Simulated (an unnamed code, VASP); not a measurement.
**KCl in VASP and in the unnamed code**

```
K Cl
1.0
     5.39169    0.00000    0.00000
    -2.69585    4.66934    0.00000
     0.00000    0.00000    6.32091
K Cl
2 2
Direct
  0.66667 0.33333 0.93748
  0.33333 0.66667 0.43748
  0.66667 0.33333 0.43752
  0.33333 0.66667 0.93752
```

Alike in both runs: functional PBE; k mesh 6 × 6 × 4; occupations gaussian, width 0.02 eV; no spin polarisation.

The unnamed code relaxed the structure, and its values are those at the end. VASP's run is a single point on that final structure, the one shown.

|  | VASP | unnamed code |
| --- | --- | --- |
| version | VASP 6.6.1 | unnamed code |
| potentials or method | VASP PAW PBE potentials, release 64 (K_sv, Cl) | scalar-relativistic, plane waves, PAW |
| plane-wave cutoff (eV) | 520 | 420 |
| valence electrons in the cell | 32 | 32 |

|  | VASP | unnamed code | unnamed code less VASP |
| --- | --- | --- | --- |
| gap on the k mesh at the Fermi level (eV) | 4.71 | 4.71 | +0.001 |
| least direct gap on the mesh (eV) | 4.71 | 4.71 | +0.001 |
| pressure (GPa) | 0.0 | 0.0 | -0.02 |

A k mesh can miss the band edges.

Run times:

|  | VASP | unnamed code |
| --- | --- | --- |
| wall time | not given | 13 s |
| run on | 1 core | 1 thread |
| processor | AMD EPYC 9R45 (Zen 5) | AMD EPYC 7R43 (Zen 3) |
| launch command | `mpirun -np 1 vasp_std > vasp.out` | `dft run input.yaml --threads 1 --pin off --max-ram 2560MiB --backend cpu --events-out ev --progress --plain --runs-dir out` |

Each run was timed once on a shared host, so it is rough. The unnamed code's time covers its whole relaxation, of 2 steps. The unnamed code was a development build. These times show the scale of the cost.
